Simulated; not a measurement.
## GdSF

Computed with an electronic-structure code (plane waves, PAW, 420 eV cutoff): HSE06, scalar-relativistic, collinear spin, 4×4×4 k-mesh, Gaussian smearing of 0.05 eV. The datasets are the program's generated set soft_2.

```xyz
6
Lattice="3.8324 0.0000 0.0000 0.0000 3.8324 0.0000 0.0000 0.0000 6.8847" Properties=species:S:1:pos:R:3 pbc="T T T"
Gd    1.9162    0.0000    1.5876
Gd    0.0000    1.9162    5.2971
S     1.9162    0.0000    4.4364
S     0.0000    1.9162    2.4483
F     0.0000    0.0000    0.0000
F     1.9162    1.9162    0.0000
```

The chain of runs began from a cell as deposited in COD, expanded in volume.

Magnetic state: ferromagnetic, site spin moments Gd 6.94 μB.

The volume is at zero pressure for this level.

The cell has space group P4/nmm (read at 0.01 Å). In it the stress is 0.12, 0.12, -0.24, 0.00, 0.00, 0.00 GPa, so the shape isn't fully relaxed, and the largest force component 0.114 eV/Å. Each change below starts from this cell, without further relaxation. Stress is in GPa, positive in compression, in the order xx, yy, zz, yz, xz, xy; energies are counted from the cell above.

Task: What happens when atom 5 (F) is moved by 0.05 Å along y?

Result: The energy changes by 5.6 meV per cell, and the force on it along the shift is -0.226 eV/Å (−F/u = 4.52 eV/Å²). Stress: 0.14, 0.14, -0.21, 0.19, 0.00, 0.00.
```tsv
atom	Fx (eV/Å)	Fy	Fz
Gd1	0.000	0.037	-0.114
Gd2	0.000	0.043	0.105
S3	0.000	0.003	0.040
S4	0.000	0.028	-0.039
F5	0.000	-0.226	0.007
F6	0.000	0.115	0.000
```

Task: A single strain component, atoms carried along, gave the stress 0.14, 0.14, -0.23, 0.00, 0.00, 0.74. Which component, and about how large?

Result: An engineering strain of -1 % in xy; the energy changes by 2.3 meV per cell.

Under the hybrid only the volume was relaxed: the cell's shape and the atoms' positions come from a cheaper relaxation on a coarse mesh. For elements this heavy, spin–orbit coupling would shift levels and gaps; it isn't included here. The run wasn't fully tested for a lower electronic state. Pressures of hybrids are less tightly converged. Site moments are of spin, integrated over atomic spheres. No antiparallel order was tried.

The Gd moment fits a half-filled 4f shell, as expected for Gd³⁺ with S²⁻ and F⁻. The displaced fluoride is pulled back almost harmonically, yet the largest reaction, 0.115 eV/Å, falls on the other fluoride rather than on Gd. Within the dense F layer, short-range and Coulomb repulsion both push the neighbouring anion along the shift, whereas in the Gd–F contacts attraction partly offsets the repulsion along the bond; this probably explains the weaker Gd response. The yz stress arises because moving one fluoride alone includes an antiphase motion of the two, which symmetry allows to couple to that shear.

The z forces are mostly inherited from the starting cell. They draw Gd and S towards the F plane, and the tension along c likewise favours a shorter axis, so this level probably prefers a thinner fluoride slab and a smaller c/a. The positive restoring force and shear stiffness show resistance to these two distortions only, not stability against all phonons.

Cost: 3 timed runs behind this (HSE06 single point; inputs of 6 atoms) needed 99 s to 9.9 min of wall time each, on 4 threads of Arm Neoverse V1. Launch command: `dft run input.yaml --threads 4 --pin off --max-ram 8192MiB --backend cpu --events-out ev --progress --plain --runs-dir out`. The hosts were shared with other jobs. The program was a development build.
